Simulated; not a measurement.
# C: the effect of functional

Crystal: C.

```xyz
2
Lattice="2.0839 -1.2032 0.0000 2.0839 1.2032 0.0000 -1.3509 0.0000 3.4313" Properties=species:S:1:pos:R:3 pbc="T T T"
C    -0.6563    0.0000    3.4310
C     3.4731    0.0000    0.0003
```

This is a stacking variant of graphite.

The cell isn't the ideal one: volume scaled by 0.94.

Alike in all runs:

* Program: an electronic-structure code
* Task: single point
* Potentials or basis: all-electron LAPW, scalar-relativistic
* Basis error allowed: 0.001 eV/atom
* k mesh: 13 × 13 × 8
* Occupations: fermi-dirac, width 0.05 eV
* Spin: no spin polarisation

| functional | cutoff | gap on the mesh (eV) | pressure (GPa) |
| --- | --- | --- | --- |
| LDA | 554 eV (chosen from the basis error) | ? | ? |
| PBEsol | 550 eV (chosen from the basis error) | 0.94 | 19.6 |
| r2SCAN | 550 eV (chosen from the basis error) | 1.01 | 18.6 |

**Question.** What does the run with functional LDA give?

**Answer.** gap on the mesh 0.92 eV; pressure 14.2 GPa.

Caveats: an odd mesh through Γ misses points on the zone boundary, where band edges often lie; this functional lacks dispersion, which binds the layers, so the pressure and a relaxed spacing across them are unreliable (some runs).

Runs at the PBE level aren't shown here.

Wall time of the runs with 2 atoms in the input: r2SCAN single point, 71 s; PBEsol single point, 80 s; LDA single point, 1.7 min. They ran on one thread of Intel Xeon at 2.5 GHz (Skylake/Cascade Lake). This isn't a like-for-like benchmark. The hosts were shared with other jobs. The program was a development build.
